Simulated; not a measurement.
# CrN (F-43m): further runs, part 2 of 2

### 3 Relaxation of cell and atoms, PBEsol+D3(BJ), collinear spin, ferromagnetic start

input.yaml reads:

```yaml
crystal:
  lattice:
    - [0.0, 2.19985822, 2.19985822]
    - [2.19985822, 0.0, 2.19985822]
    - [2.19985822, 2.19985822, 0.0]
  atoms:
    - { symbol: Cr, position: [0.75, 0.75, 0.75], spin: 3.0 }
    - { symbol: "N", position: [0.0, 0.0, 0.0] }
hamiltonian:
  xc: pbesol
  pseudopotentials: { kind: paw }
  dispersion: d3bj
magnetization:
  spin_polarized: true
kpoints:
  mp_grid: { grid: [10, 10, 10] }
scf:
  occupations: { method: fermi_dirac, width: 0.05 }
output:
  forces: true
  stress: true
  eigenvalues: true
relax:
  f_tol: 0.01
  max_steps: 40
  cell: { stress_tol: 0.05 }
```

Potentials or basis: built-in PAW.

On the command line:

```
$ dft run input.yaml --threads 2 --pin off --max-ram 5632MiB --backend cpu --events-out ev --progress --plain --runs-dir out
```

The log of the run:

```text
Warning: RAYON_NUM_THREADS=2 ignored (pool sized by the plan → 2); use --threads N
Engine: dft, x86_64-unknown-linux-gnu
Pseudopotentials: kind: paw
Pseudopotential: Cr, paw, valence charge 14, recommended cutoff 420 eV (normal), Cr.paw
Pseudopotential: N, paw, valence charge 5, recommended cutoff 420 eV (normal), N.paw
Functional definition: PBEsol
  exchange = pbesol_x
  correlation = pbesol_c
Crystal: 2 atoms, lattice volume = 21.292 Å³
Basis set: ecut = 420 eV, 411 PW (Γ), exchange–correlation on 48×48×48 points (8 copies of the dense FFT grid, shifted against one another)
Bands: 15, of which v1, the nominal top of the filled ones, is band 10 counted from 1 (9 counted from 0)
Symmetry: 24 space group operations
Space group: F-43m (ITA 216), of the structure as read, at distance tolerance 2.8e-5 Å
Magnetic group: BNS 216.74 (UNI 1576), of the structure as read, at distance tolerance 2.8e-5 Å
k-points: 47 of 1000 (time reversal used)
Non-local potential: Cr, projectors of the file, l = 0: 3, l = 1: 2, l = 2: 3, l = 3: 1
Non-local potential: N, projectors of the file, l = 0: 2, l = 1: 2, l = 2: 1
PAW form: soft (Blöchl's): semilocal exchange-correlation on the pseudo side does not see the compensation charge
PAW frozen core: Cr, regenerated for the run's functional, and the local potential with it (the file was generated under x = pbe(κ = 0.804, μ = 0.2195149727645171), c = pbe(β = 0.06672455060314922))
PAW frozen core: N, regenerated for the run's functional, and the local potential with it (the file was generated under x = pbe(κ = 0.804, μ = 0.2195149727645171), c = pbe(β = 0.06672455060314922))
PAW one-centre angular grid: Cr, 590 points (default); XC on 64 Gauss nodes
PAW one-centre angular grid: N, 110 points (default); XC on 64 Gauss nodes
Initial density: superposition of atomic densities (chi_scale 0.1, normalization cell, long waves kept (reshape's long-wave potential 0.00 eV rms))
Starting moments: Σ|m| = 3 μB on 1 of 2 sites
Initial wavefunctions: pseudopotential atomic-orbital guess
Functional: x = pbesol(κ = 0.804, μ = 0.12345679012345678), c = pbesol(β = 0.046)
SCF iter   1: F=—  HF=-3730.533018 eV  |F-HF|=—  |Δ(HF+E_count)|=         —  Δρ=9.08e-2 (↑9.08e-2 ↓6.76e-2)  dr2=4.84e0  dr2_m=2.16e-1  M=2.286 μB ∫|m|=2.437 μB  β_m=0.30  ethr=3.10e-3  ⟨swp⟩=3.6  Hψ=6130  notcnv=0
Mixer restart at iter 1: flushing history
preconditioner: auto → none  [insulator: Δε(μ)=0.118 eV  Ē_g=11.635 eV  σ=0.050 eV  W_gap=0.52  n_scr=8 (ndim 8)  ℏωp=26.7 eV  f_vac=0.000  D(μ)=0.60/eV (n_scr^D=0)  ε∞_Penn≈6.3]
SCF iter   2: F=—  HF=-3729.166296 eV  |F-HF|=—  |Δ(HF+E_count)|=    1.37e0  Δρ=3.42e-2 (↑3.42e-2 ↓2.69e-2)  dr2=1.90e-1  dr2_m=7.79e-2  M=2.225 μB ∫|m|=2.468 μB  β_m=0.29  ethr=3.10e-3  ⟨swp⟩=2.2  Hψ=3455  notcnv=0  defer=78
SCF iter   3: F=—  HF=-3729.277836 eV  |F-HF|=—  |Δ(HF+E_count)|=         —  Δρ=3.49e-2 (↑3.49e-2 ↓2.96e-2)  dr2=5.60e-2  dr2_m=1.69e-1  M=1.950 μB ∫|m|=2.134 μB  β_m=0.29  ethr=9.97e-4  ⟨swp⟩=2.3  Hψ=2495  notcnv=0  defer=75
[... 83 lines left out ...]
SCF converged after 9 iterations
Magnetization: 1.6070 μB (10.3035 up, 8.6965 down)
Absolute magnetization: 1.7851 μB (∫|ρ↑−ρ↓|, with the PAW one-centre terms)
Spin contamination: 0.0275 ħ² per cell (⟨S²⟩ above its minimum at these occupations)
Per-site moments (μB) at R_I (Å): [(1.3409594602439643, 0.7684876697685626), (-0.07625894611261744, 0.7684876697685626)]
Free energy (F): -3729.258445 eV
Harris-Foulkes:  -3729.258445 eV  (|F-HF|=0.00e0)
Internal energy: -3729.245309 eV  (E = F + TS)
E sigma→0 (E₀):  -3729.251877 eV
Entropy (-TS):   -0.013136 eV (-6.568 meV/atom)
Fermi energy:    14.853611 eV
--- Per-component energies (eV) ---
  E_band       = -190.028720
  E_kinetic    = 474.263555
  E_local      = -1638.539080  (includes V_loc(G=0)·N_el)
  E_nonlocal   = 128.037033
  E_hartree    = 679.437259
  E_xc         = -197.947171
  E_vxc        = -253.368125  (∫ρ·V_xc dr)
  E_paw        = -1290.706995  (= ΣΔE_a)
  E_vpaw       = -259.297003  (= ΣTr[D̂ρ^β])
  E_aug_tail   = 0.000397  (compensation charges beyond the density's cutoff)
  E_ewald      = -1883.496637
  E_disp       = -0.481767  (pairwise vdW)
  E_core_change = 0.188098  (= ΣΔE_core)
  E_smearing   = -0.013136  (= −TS)
  E_closure    = -0.000000  (closes the sum)
  Σ components = -3729.258445   (vs F -3729.258445, Δ=0.00e0)
--- Forces (eV/Å), atoms counted from 1 ---
  atom   1  Cr    -0.00000000    -0.00000000    -0.00000000
  atom   2  N      0.00000000     0.00000000     0.00000000
  max |Σ_I F_I| component: 6.48e-17 eV/Å
--- Stress (GPa, compression-positive) ---
        0.022041       0.000000       0.000000
        0.000000       0.022041       0.000000
        0.000000       0.000000       0.022041
  P = ⅓ Tr σ = 0.0220 GPa (0.220 kbar)
--- Band table (eV; the first three rows and the last of 94) ---
  k-point 0 ↑: bands = ["-57.8500", "-29.2585", "-29.2585", "-29.2585", "-2.1356", "8.7601", "8.7601", "8.7601", "13.5410", "13.5410", "17.6342", "19.3423", "19.3423", "19.3423", "30.3850"]
  k-point 1 ↑: bands = ["-57.8476", "-29.2789", "-29.2614", "-29.2614", "-2.0009", "8.5859", "8.8289", "8.8289", "13.5018", "13.5018", "17.9738", "19.1133", "19.2526", "19.2526", "29.1451"]
  k-point 2 ↑: bands = ["-57.8414", "-29.3320", "-29.2690", "-29.2690", "-1.6427", "8.2310", "8.9952", "8.9952", "13.4619", "13.4619", "17.6292", "18.9586", "18.9586", "19.6970", "27.0825"]
  k-point 46 ↓: bands = ["-56.0922", "-27.7541", "-27.6902", "-27.6514", "-0.2328", "8.2970", "9.9691", "10.7983", "13.1209", "15.1074", "16.5424", "17.0231", "18.3019", "24.6597", "26.9890"]
--- Relaxed structure (4 steps of the walk, 4 accepted, 2 SCFs on fresh bases) ---
  F+E_penalty+E_count = -3729.25844513 eV   max|allowed force component| = 1.156e-16 eV/Å   (the final SCF, on the basis selected at the relaxed cell)
  cell:  # Å, volume = 19.9103 Å³
    - [-7.706750199754579e-34, 2.151207578229276, 2.151207578229276]
    - [2.151207578229276, 1.1655663525248663e-33, 2.151207578229276]
    - [2.151207578229276, 2.151207578229276, 1.1209818472370299e-33]
  atoms:
    - { symbol: Cr, position: [0.7500000000000001, 0.7500000000000001, 0.7500000000000001] }
    - { symbol: N, position: [6.839680645657829e-35, -1.0852293291110423e-34, -1.550327613015774e-35] }
```

Run time: 11 s. Hardware: 2 threads of AMD EPYC 7R43 (Zen 3), shared host; peak memory 0.37 GiB.

What came out:

```
Free energy                            : -3729.2584 eV
Relaxed volume                         : 9.96 Å³/atom
Relaxed cell                           : a = 3.042 Å, b = 3.042 Å, c = 3.042 Å, α = 60.00°, β = 60.00°, γ = 60.00°
Space group after relaxing (to 0.05 Å) : F-43m (No. 216)
Energy gained by relaxing              : 28.9 meV/atom
Ionic steps                            : 6
Pressure after relaxing                : 0.0 GPa
Band gap on the k mesh                 : none (metal or under the smearing width)
Net moment                             : 1.61 μB per cell
Absolute moment                        : 1.79 μB per cell
Site moments                           : Cr +1.34; N -0.08 μB
```

The path:
| step | energy change (eV) | largest force (eV/Å) | volume (Å³) |
| --- | --- | --- | --- |
| 1 | 0.0000 | 0.0000 | 21.29 |
| 2 | -0.0452 | 0.0000 | 20.59 |
| 3 | -0.0610 | 0.0000 | 19.94 |
| 4 | -0.0578 | 0.0000 | 19.94 |
| 5 | -0.0579 | 0.0000 | 19.91 |
| 6 | -0.0577 | 0.0000 | 19.91 |

Final structure:
```cif
data_structure
_symmetry_space_group_name_H-M 'P 1'
_symmetry_Int_Tables_number 1
_cell_length_a 3.0423
_cell_length_b 3.0423
_cell_length_c 3.0423
_cell_angle_alpha 60.000
_cell_angle_beta 60.000
_cell_angle_gamma 60.000
_cell_volume 19.91
loop_
_atom_site_label
_atom_site_type_symbol
_atom_site_fract_x
_atom_site_fract_y
_atom_site_fract_z
_atom_site_occupancy
Cr1 Cr 0.75000 0.75000 0.75000 1
N1 N 0.00000 0.00000 0.00000 1
```

Levels at points of the mesh, in eV from the Fermi level:
Spin up:
```
             k point  band 8  band 9  band 10  band 11  band 12  band 13
  (0.00, 0.00, 0.00)   -6.09   -1.31    -1.31     2.78     4.49     4.49
 (0.00, 0.00, -0.50)   -5.57   -0.86    -0.86    -0.11     2.78     2.78
(0.00, -0.50, -0.50)   -4.25   -2.31    -0.58     0.48     0.80     0.80
```
Spin down:
```tsv
k point	band 6	band 7	band 8	band 9	band 10	band 11	band 12	band 13
(0.00, 0.00, 0.00)	-5.69	-5.69	-5.69	0.68	0.68	2.92	5.20	5.20
(0.00, 0.00, -0.50)	-6.73	-5.11	-5.11	0.88	1.00	1.00	3.57	3.57
(0.00, -0.50, -0.50)	-7.29	-4.06	-4.06	-1.56	1.54	1.85	1.85	1.98
```

Caveat: the plane-wave basis is chosen anew once the cell has moved, so the energies of steps on either side of that aren't comparable; the pressure holds a Pulay correction of +0.6 GPa for the finite cutoff; a cell with one magnetic atom can't hold antiferromagnetic order, which such compounds often take; pairwise dispersion overbinds metals, which lowers pressure and volume; the PAW data sets come from PBE, with cores solved anew for the run's functional, which leaves a small shift of forces and pressure.

### 4 Relaxation of cell and atoms, PBEsol+D3(BJ)-ATM, collinear spin, ferromagnetic start

Changes to input.yaml since step 3:

```diff
@@ -11,3 +11,3 @@
   pseudopotentials: { kind: paw }
-  dispersion: d3bj
+  dispersion: d3bjatm
 magnetization:
```

On the command line:

```
$ dft run input.yaml --threads 2 --pin off --max-ram 5632MiB --backend cpu --events-out ev --progress --plain --runs-dir out
```

Wall time 14 s (2 threads of AMD EPYC 7R43 (Zen 3), shared host); peak memory 0.37 GiB.

It converged, with:

* Free energy: -3729.2096 eV
* Relaxed volume: 9.99 Å³/atom
* Relaxed cell: a = 3.046 Å, b = 3.046 Å, c = 3.046 Å, α = 60.00°, β = 60.00°, γ = 60.00°
* Space group after relaxing (to 0.05 Å): F-43m (No. 216)
* Energy gained by relaxing: 25.9 meV/atom
* Ionic steps: 7
* Pressure after relaxing: 0.0 GPa
* Band gap on the k mesh: none (metal or under the smearing width)
* Net moment: 1.62 μB per cell
* Absolute moment: 1.80 μB per cell
* Site moments: Cr +1.35; N -0.08 μB

Step by step:
| step | energy change (eV) | largest force (eV/Å) | volume (Å³) |
| --- | --- | --- | --- |
| 1 | 0.0000 | 0.0000 | 21.29 |
| 2 | -0.0408 | 0.0000 | 20.62 |
| 3 | -0.0549 | 0.0000 | 20.01 |
| 4 | -0.0549 | 0.0000 | 20.01 |
| 5 | -0.0517 | 0.0000 | 20.01 |
| 6 | -0.0518 | 0.0000 | 19.98 |
| 7 | -0.0518 | 0.0000 | 19.98 |

Final structure:
```
CELL_PARAMETERS angstrom
0.00000 2.15384 2.15384
2.15384 0.00000 2.15384
2.15384 2.15384 0.00000
ATOMIC_POSITIONS crystal
Cr 0.75000 0.75000 0.75000
N 0.00000 0.00000 0.00000
```

Levels at points of the mesh, in eV from the Fermi level:
Spin up:
| k point | band 8 | band 9 | band 10 | band 11 | band 12 | band 13 |
| --- | --- | --- | --- | --- | --- | --- |
| (0.00, 0.00, 0.00) | -6.07 | -1.32 | -1.32 | 2.77 | 4.47 | 4.47 |
| (0.00, 0.00, -0.50) | -5.55 | -0.86 | -0.86 | -0.12 | 2.76 | 2.76 |
| (0.00, -0.50, -0.50) | -4.24 | -2.30 | -0.59 | 0.47 | 0.79 | 0.79 |
Spin down:
```
             k point  band 5  band 6  band 7  band 8  band 9  band 10  band 11  band 12  band 13  band 14
  (0.00, 0.00, 0.00)  -16.93   -5.66   -5.66   -5.66    0.69     0.69     2.91     5.18     5.18     5.18
 (0.00, 0.00, -0.50)  -15.50   -6.71   -5.08   -5.08    0.88     1.01     1.01     3.56     3.56     8.00
(0.00, -0.50, -0.50)  -15.06   -7.26   -4.04   -4.04   -1.54     1.55     1.86     1.86     1.98     8.81
```

Caveat: the plane-wave basis is chosen anew once the cell has moved, so the energies of steps on either side of that aren't comparable; the pressure holds a Pulay correction of +0.5 GPa for the finite cutoff; a cell with one magnetic atom can't hold antiferromagnetic order, which such compounds often take; pairwise dispersion overbinds metals, which lowers pressure and volume; the PAW data sets come from PBE, with cores solved anew for the run's functional, which leaves a small shift of forces and pressure. With open d or f shells a metallic result of PBEsol can be an artefact of self-interaction; +U or a hybrid may open a gap.

### 5 Relaxation of cell and atoms, PBEsol+D4, collinear spin, ferromagnetic start

Changes to input.yaml since step 4:

```diff
@@ -11,3 +11,3 @@
   pseudopotentials: { kind: paw }
-  dispersion: d3bjatm
+  dispersion: d4
 magnetization:
```

On the command line:

```
$ dft run input.yaml --threads 2 --pin off --max-ram 5632MiB --backend cpu --events-out ev --progress --plain --runs-dir out
```

It took 27 s on 2 threads of AMD EPYC 7R43 (Zen 3), shared host; peak memory 0.36 GiB.

Results (log left out):

```yaml
Free_energy: -3729.3178 eV
Relaxed_volume: 9.96 Å³/atom
Relaxed_cell: a = 3.043 Å, b = 3.043 Å, c = 3.043 Å, α = 60.00°, β = 60.00°, γ = 60.00°
Space_group_after_relaxing_to_0.05_Å: F-43m (No. 216)
Energy_gained_by_relaxing: 31.0 meV/atom
Ionic_steps: 12
Pressure_after_relaxing: 0.0 GPa
Band_gap_on_the_k_mesh: none (metal or under the smearing width)
Net_moment: 1.61 μB per cell
Absolute_moment: 1.79 μB per cell
Site_moments: Cr +1.34; N -0.08 μB
```

Step by step:
| step | energy change (eV) | largest force (eV/Å) | volume (Å³) |
| --- | --- | --- | --- |
| 1 | 0.0000 | 0.0000 | 21.29 |
| 2 | -0.0484 | 0.0000 | 20.56 |
| 3 | -0.0647 | 0.0000 | 19.88 |
| 4 | -0.0641 | 0.0000 | 20.05 |
| 5 | -0.0649 | 0.0000 | 19.99 |
| 6 | -0.0652 | 0.0000 | 19.95 |
| 7 | -0.0653 | 0.0000 | 19.92 |
| 8 | -0.0653 | 0.0000 | 19.94 |
| 9 | -0.0653 | 0.0000 | 19.93 |
| 10 | -0.0621 | 0.0000 | 19.93 |
| 11 | -0.0621 | 0.0000 | 19.93 |
| 12 | -0.0621 | 0.0000 | 19.93 |

Final structure:
```xyz
2
Lattice="0.0000 2.1518 2.1518 2.1518 0.0000 2.1518 2.1518 2.1518 0.0000" Properties=species:S:1:pos:R:3 pbc="T T T"
Cr    3.2277    3.2277    3.2277
N     0.0000    0.0000    0.0000
```

Levels at points of the mesh, in eV from the Fermi level:
Spin up:
| k point | band 7 | band 8 | band 9 | band 10 | band 11 | band 12 | band 13 | band 14 |
| --- | --- | --- | --- | --- | --- | --- | --- | --- |
| (0.00, 0.00, 0.00) | -6.09 | -6.09 | -1.31 | -1.31 | 2.78 | 4.48 | 4.48 | 4.48 |
| (0.00, 0.00, -0.50) | -5.56 | -5.56 | -0.86 | -0.86 | -0.11 | 2.77 | 2.77 | 7.70 |
| (0.00, -0.50, -0.50) | -4.25 | -4.25 | -2.31 | -0.58 | 0.48 | 0.80 | 0.80 | 8.15 |
Spin down:
| k point | band 7 | band 8 | band 9 | band 10 | band 11 | band 12 |
| --- | --- | --- | --- | --- | --- | --- |
| (0.00, 0.00, 0.00) | -5.69 | -5.69 | 0.68 | 0.68 | 2.91 | 5.19 |
| (0.00, 0.00, -0.50) | -5.10 | -5.10 | 0.88 | 1.01 | 1.01 | 3.57 |
| (0.00, -0.50, -0.50) | -4.05 | -4.05 | -1.55 | 1.54 | 1.85 | 1.85 |

Caveat: the plane-wave basis is chosen anew once the cell has moved, so the energies of steps on either side of that aren't comparable; the pressure holds a Pulay correction of +0.5 GPa for the finite cutoff; a cell with one magnetic atom can't hold antiferromagnetic order, which such compounds often take; pairwise dispersion overbinds metals, which lowers pressure and volume; the PAW data sets come from PBE, with cores solved anew for the run's functional, which leaves a small shift of forces and pressure. With open d or f shells a metallic result of PBEsol can be an artefact of self-interaction; +U or a hybrid may open a gap.

### 6 The runs side by side

| level | gap on the mesh (eV) | pressure (GPa) | moment (μB) | relaxed volume (Å³/atom) |
| --- | --- | --- | --- | --- |
| PBEsol | none | 0.0 | 1.69 | 10.14 |
| PBEsol+D3(BJ) | none | 0.0 | 1.61 | 9.96 |
| PBEsol+D3(BJ)-ATM | none | 0.0 | 1.62 | 9.99 |
| PBEsol+D4 | none | 0.0 | 1.61 | 9.96 |

Alike in all rows: task relaxation of cell and atoms; potentials or basis built-in PAW; spin collinear, ferromagnetic start; cell relaxed; k mesh 10 × 10 × 10; cutoff (eV) 420; smearing fermi-dirac 0.05 eV.

Caveats: the plane-wave basis is chosen anew once the cell has moved, so the energies of steps on either side of that aren't comparable; a cell with one magnetic atom can't hold antiferromagnetic order, which such compounds often take; the PAW data sets come from PBE, with cores solved anew for the run's functional, which leaves a small shift of forces and pressure; pairwise dispersion overbinds metals, which lowers pressure and volume (some runs).

Total energies depend on the potentials used, so only differences within one code and one set of settings carry meaning.
